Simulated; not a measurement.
## From the elastic tensor of AlP at 5 GPa (stress–strain coefficients) to moduli and sound speeds

All numbers below come from DFT PBEsol, scalar-relativistic, plane waves, PAW. Cutoff 420 eV, 10×10×10 k-points (Γ-centred), fixed occupations. No spin polarisation.

The structure is cubic, space group F-43m (No. 216). Conventional cell: a = 5.377 Å, b = 5.377 Å, c = 5.377 Å, α = 90.00°, β = 90.00°, γ = 90.00°. Al (site symmetry -43m) has 4 P at 2.33 Å as nearest neighbours. Around P (site symmetry -43m) lie 4 Al at 2.33 Å.

Relaxed-ion constants (GPa, on the Cartesian axes of the calculation):
C11 = 145.7, C12 = 87.3, C13 = 87.3, C22 = 145.7, C23 = 87.3, C33 = 145.7, C44 = 60.0, C55 = 60.0, C66 = 60.0 GPa; the others vanish.

Density 2.476 g/cm³; 2 atoms in 38.86 Å³.

The values that follow are for a polycrystal of randomly turned grains, by Hill's mean where one number stands.

With S = C⁻¹: B_V = (C11+C22+C33+2(C12+C13+C23))/9, G_V = (C11+C22+C33−C12−C13−C23+3(C44+C55+C66))/15, 1/B_R = S11+S22+S33+2(S12+S13+S23), 15/G_R = 4(S11+S22+S33−S12−S13−S23)+3(S44+S55+S66); Hill is their mean. Then v_l = √((B+4G/3)/ρ), v_t = √(G/ρ), v_m = [(2/v_t³+1/v_l³)/3]^(−1/3) and Θ = (ħ/k_B)·v_m·(6π²n/V)^(1/3) for n atoms in the volume V; E = 9BG/(3B+G), ν = (3B−2G)/(2(3B+G)) and A^U = 5G_V/G_R + B_V/B_R − 6.

| Quantity | Value |
| --- | --- |
| Bulk modulus, Voigt / Reuss / Hill | 106.8 / 106.8 / 106.8 GPa |
| Shear modulus, Voigt / Reuss / Hill | 47.7 / 42.2 / 44.9 GPa |
| Young's modulus | 118 GPa |
| Poisson ratio | 0.316 |
| Pugh ratio B/G | 2.38 |
| Universal anisotropy index | 0.65 |
| Longitudinal and transverse sound speeds | 8205 and 4260 m/s |
| Debye temperature from the mean sound speed | 528 K |

Cost: 1 run of about 2.7 core-minutes, on AMD EPYC (Zen 3) (shared hosts).

At 5 GPa, zinc-blende AlP resists volume change far more strongly than shear, and its shear response depends clearly on direction. The tetragonal shear governed by C11 − C12 is much softer than the one governed by C44 = 60.0 GPa. To first order, the former only bends the tetrahedral sp³ bond angles, whereas the latter also stretches Al–P bonds, although internal displacement of the sublattices relieves part of that strain. The crystal is therefore stiffest along the ⟨111⟩ bond directions and most compliant along ⟨100⟩, which also explains the gap between the Voigt and Reuss shear moduli.

The Pugh ratio of 2.38 would conventionally be read as ductile, but here it probably reflects weak angular restoring forces rather than easy plasticity. Dislocation motion in a polar covalent semiconductor requires breaking directional bonds, which elastic constants do not measure. The positive shear stiffnesses and bulk modulus support stability against small homogeneous strains at this pressure, but do not exclude a first-order transition to a denser, more highly coordinated phase.
